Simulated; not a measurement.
# YHg: pressure against volume per atom

Periodic Kohn-Sham DFT of a crystal at fixed atoms; pressure and stress are positive in compression; the energy is the free energy less that of spherical unpolarised free atoms; site moments are those in the method's own spheres, positive along +z. The results are calculated, by an electronic-structure code.

Cell of the first row (space group Pm-3m, No. 221):
```
cell vectors (Å)
   3.6075     0.0000     0.0000
   0.0000     3.6075     0.0000
   0.0000     0.0000     3.6075
atoms (fractions of the cell vectors)
Y   0.50000  0.50000  0.50000
Hg  0.00000  0.00000  0.00000
```

Settings of every row: method frozen-core PAW; functional PBE; relativity scalar; k mesh 11x11x11; filling fermi-dirac; smearing width 0.08 eV; wave cutoff 420 eV; paw set soft_2.

Atom start moment: 0 on all atoms.

Limits: no spin-orbit coupling on heavy atoms.

```
row  volume per atom (Å³)  pressure (GPa)
  1                23.474            7.94
  2                 24.21           5.065
  3                24.959           2.569
  4                25.707               ?
  5                26.456          -1.368
```

Question: what pressure should row 4 give?

Worked fit of pressure. Take u = (V_r/V)^(2/3) − 1 with V_r = 24.584 Å³ an atom, which is twice the finite (Eulerian) strain; such expansions in the strain, on which the Birch-Murnaghan equation of state is built, carry the rest volume and the bulk modulus. The shown rows have u = 0.03128, 0.01027, -0.01004, -0.04775. Least squares give pressure = 3.7697 + 123.113 × u + 325.18 × u² GPa; a straight line predicts inner rows, each left out in turn, worse (root mean square 0.32 against 0.0067 GPa). The rows lie off it by 0.001, -0.003, 0.003, 0.000. The pressure vanishes at u = -0.0336, or V = 25.88 Å³ an atom, and there the bulk modulus at fixed shape and fractions is B = −V dP/dV = (2/3)(1 + u) dP/du = 65.2 GPa. The withheld row has u = -0.02934, so the fit gives 3.7697 + 123.113 × (-0.02934) + 325.18 × (-0.02934)² = 0.437 GPa.

The calculation gave 0.442 GPa. The fit lies 0.005 GPa (1.1 % of the value, 0.054 % of the column's range) below it; its largest miss of a shown row is 0.003 GPa.

Timing: 5 timed runs behind this (inputs of 2 atoms) needed 5 to 15 s of wall time each (median 6.3 s), on one thread (processor not recorded). Launch command: `dft run input.yaml --threads 1 --pin off --max-ram 2048MiB --backend cpu --events-out ev --progress --plain --runs-dir out`. The program was a development build.
